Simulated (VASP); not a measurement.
Write the native input for VASP 6.6.1 that does the following.

| Item | Value |
| --- | --- |
| Task | relaxation of cell and atoms |
| Functional | PBE |
| Potentials or basis | VASP PAW PBE potentials, release 64 (Se, Mo_sv) |
| Cutoff | 600 eV |
| k mesh | 12 × 12 × 1 |
| Occupations | gaussian, width 0.03 eV |
| Spin | no spin polarisation |
| Further INCAR settings | ALGO = Normal; EDIFF = 1e-07; IBRION = 2; EDIFFG = -0.005; NSW = 90; ISIF = 3 |

The structure of MoSe2 lies in POSCAR:

```
MoSe2                                   
1.0
    3.3203957830      0.0000000000      0.0000000000
   -1.6601978915      2.8755471011      0.0000000000
    0.0000000000      0.0000000000     21.2250000000
  Se              Mo            
     2     1
Direct
     0.3333333300000021    0.6666666699999979    0.4212970851427431
     0.3333333300000021    0.6666666699999979    0.5787029148572567
     0.6666666699999979    0.3333333300000021    0.5000000000000000
```

One way to write it, as run:

INCAR

```
SYSTEM = MoSe2
PREC     = Accurate       ! precision mode
ENCUT    = 600            ! plane-wave cutoff, eV
EDIFF    = 1E-7           ! SCF threshold, eV
ISMEAR   = 0              ! smearing method
SIGMA    = 0.03           ! smearing width, eV
LREAL    = .FALSE.        ! projectors in reciprocal space
LASPH    = .TRUE.         ! aspherical terms in the spheres
NELM     = 80             ! most SCF steps
ALGO     = Normal         ! electronic algorithm
ISIF     = 3              ! what is computed and relaxed
LWAVE    = .FALSE.        ! write WAVECAR
LCHARG   = .FALSE.        ! write CHGCAR
GGA      = PE             ! functional
IBRION   = 2              ! ionic algorithm
NSW      = 90             ! ionic steps
EDIFFG   = -0.005         ! ionic threshold
LATTICE_CONSTRAINTS= .TRUE. .TRUE. .FALSE.
```

KPOINTS

```
Automatic mesh
0
G
  12 12 1
  0 0 0
```

Potentials or basis: VASP PAW PBE potentials, release 64 (Se, Mo_sv).

The run is started by

```console
$ cat potpaw_PBE.64/Se/POTCAR potpaw_PBE.64/Mo_sv/POTCAR > POTCAR
$ mpirun -np 1 vasp_std > vasp.out
```

It gave:

```
Relaxed volume                         : 67.57 Å³/atom
Relaxed cell                           : a = 3.321 Å, b = 3.321 Å, c = 21.225 Å, α = 90.00°, β = 90.00°, γ = 120.00°
Space group after relaxing (to 0.05 Å) : P-6m2 (No. 187)
Energy gained by relaxing              : 0.0 meV/atom
Ionic steps                            : 3
Band gap on the k mesh                 : 1.45 eV, direct
```

Run time: 2.8 min on 1 thread of Intel(R) Xeon(R) Platinum 8559C (Emerald Rapids), with other jobs on the host, peak memory 0.44 GiB.
